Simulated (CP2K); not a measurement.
SiO2:

```
CELL_PARAMETERS angstrom
4.23317 0.00000 0.00000
0.00000 4.23317 0.00000
0.00000 0.00000 2.69349
ATOMIC_POSITIONS crystal
Si 0.00000 0.00000 0.00000
Si 0.50000 0.50000 0.50000
O 0.80684 0.19316 0.50000
O 0.30684 0.30684 0.00000
O 0.19316 0.80684 0.50000
O 0.69316 0.69316 0.00000
```

The cell comes from a database or a generator and needn't be the stable form of this composition.

Base run:

- Program: CP2K 2026.2
- Functional: AM05
- Potentials or basis: POTENTIAL_UZH Si GTH-PBE-q4, O GTH-PBE-q6; DZVP-MOLOPT-PBE-GTH basis
- Density cutoff: 11565 eV
- k mesh: 6 × 6 × 10
- Occupations: fermi-dirac, width 0.05 eV
- Spin: no spin polarisation

Its results: band gap on the k mesh 4.84 eV, direct; pressure -1.8 GPa; largest force 0.061 eV/Å.

**Question.** After a change of settings the same cell gave: band gap on the k mesh 4.92 eV, direct; pressure 0.7 GPa; largest force 0.071 eV/Å. Which change was it?
A. functional from AM05 to PBE
B. functional from AM05 to TPSS
C. functional from AM05 to LDA
D. functional from AM05 to BLYP

**Answer.** A.

PBE binds less tightly than AM05, so the same cell stands under more pressure.

Caveats: the basis of atomic orbitals isn't converged, which shifts pressures, moduli and gaps; the potentials were made for another functional, which shifts forces and pressure (some runs).

Not every run made on this cell is shown here.

Time and hardware: 7 timed runs behind this (inputs of 6 atoms) took 44 s to 1.7 min of wall time each (median 45 s), on one thread of Arm Neoverse V1. Among them: LDA band structure, 44 s; PBE band structure, 45 s; AM05 band structure, 45 s; BLYP band structure, 67 s; TPSS band structure, 1.7 min. The times give a sense of scale, and aren't a controlled comparison. The hosts were shared with other jobs.
